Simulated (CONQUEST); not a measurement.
TiAs:

```
As Ti
1.0
     3.68019    0.00000    0.00000
     0.00000    6.02367    0.00000
     0.00000    0.00000    6.37427
As Ti
4 4
Direct
  0.00000 0.25000 0.66667
  0.50000 0.25000 0.16667
  0.00000 0.75000 0.33333
  0.50000 0.75000 0.83333
  0.00000 0.00000 0.00000
  0.50000 0.00000 0.50000
  0.00000 0.50000 0.00000
  0.50000 0.50000 0.50000
```

The cell is a database's computed one.

| Item | Value |
| --- | --- |
| Program | CONQUEST 1.3 |
| Task | single point |
| Functional | PBEsol |
| Potentials or basis | PseudoDojo NC PBEsol, DZP, grid cutoff 150 Ha |
| k mesh | 7 × 5 × 4 |
| Occupations | fermi-dirac, width 0.05 eV |
| Spin | no spin polarisation |

On this cell: pressure -1.2 GPa; largest force under 0.003 eV/Å; band gap on the k mesh none (metal or under the smearing width).

The same run follows on a disturbed copy (atoms moved at random, drawn with an rms of 0.05 Å):

```
As Ti
1.0
     3.68019    0.00000    0.00000
     0.00000    6.02367    0.00000
     0.00000    0.00000    6.37427
As Ti
4 4
Direct
  0.49672 0.24646 0.17283
  0.99672 0.24646 0.67283
  0.00768 0.75320 0.34024
  0.50768 0.75320 0.84024
  0.49745 0.99752 0.49563
  0.99745 0.99752 0.99563
  0.00485 0.48263 0.00189
  0.50485 0.48263 0.50189
```

**Question.** What changes?

**Answer.** The energy (extrapolated to zero smearing) moves by +20.4 meV/atom; pressure -0.6 GPa; largest force 0.984 eV/Å; band gap on the k mesh none (metal or under the smearing width).

Forces on the atoms (eV/Å):
```
As   0.176 -0.169 -0.398
As   0.176 -0.169 -0.398
As  -0.257 -0.635 -0.362
As  -0.257 -0.635 -0.362
Ti   0.194 -0.156  0.582
Ti   0.194 -0.156  0.582
Ti  -0.117  0.961  0.176
Ti  -0.117  0.961  0.176
```

Stress tensor (GPa, compression positive):
```
-1.37  0.09  0.67
 0.09  0.68  0.12
 0.67  0.12 -1.04
```

Caveats: the box holds several primitive cells, so bands are folded and the points are those of the box's own zone; the basis of atomic orbitals isn't converged, which shifts pressures, moduli and gaps.

Of two timed runs behind this (PBEsol single point), the shorter took 2.1 min of wall time and the longer 3 min, on one thread of AMD EPYC 9R45 (Zen 5). Launch command: `OMP_NUM_THREADS=1 Conquest`. The hosts were shared with other jobs, which can slow a run.
